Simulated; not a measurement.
Runs of the program on Bi. Symmetry: Im-3m, No. 229, cubic system. Conventional cell: a = 3.963 Å, b = 3.963 Å, c = 3.963 Å, α = 90.00°, β = 90.00°, γ = 90.00°. Bi (site symmetry m-3m) has 8 Bi at 3.43 Å as nearest neighbours. This isn't the form of Bi at room conditions, which is rhombohedral.

| task | level | cell | k mesh | cutoff (eV) | phonon path | pressure (GPa) | relaxed volume (Å³/atom) |
| --- | --- | --- | --- | --- | --- | --- | --- |
| band structure | LDA | as given | 9 × 9 × 9 | 160 | - | -3.3 | - |
| band structure | BLYP | as given | 9 × 9 × 9 | 160 | - | 5.0 | - |
| band structure | r2SCAN | as given | 9 × 9 × 9 | 159 | - | 0.1 | - |
| relaxation of cell and atoms | PBEsol+D4 | relaxed | 9 × 9 × 9 | - | - | 0.0 | 29.18 |
| relaxation of cell and atoms | PBEsol+D3(BJ) | relaxed | 9 × 9 × 9 | - | - | 0.0 | (a) |
| relaxation of cell and atoms | LDA | relaxed | 9 × 9 × 9 | - | - | 0.0 | (b) |
| single point | PBEsol | as given | 9 × 9 × 9 | 159 | - | -2.0 | - |

Alike in all rows: potentials or basis all-electron LAPW, scalar-relativistic; no spin polarisation; smearing fermi-dirac 0.05 eV; basis error allowed 0.001 eV/atom.

Q: Estimate the missing entries.

A: (a) 28.53; (b) 29.36.

Not every run made on this cell is shown here.

Wall times: PBEsol single point, 4 s; LDA band structure, 4.5 s; r2SCAN band structure, 5.1 s; BLYP band structure, 11 s; PBEsol+D3(BJ) cell relaxation, 11 s; LDA cell relaxation, 19 s; PBEsol+D4 cell relaxation, 20 s. They ran on one thread of various Arm Neoverse and Intel Xeon processors. This isn't a like-for-like benchmark. The hosts were shared with other jobs. The program was a development build.
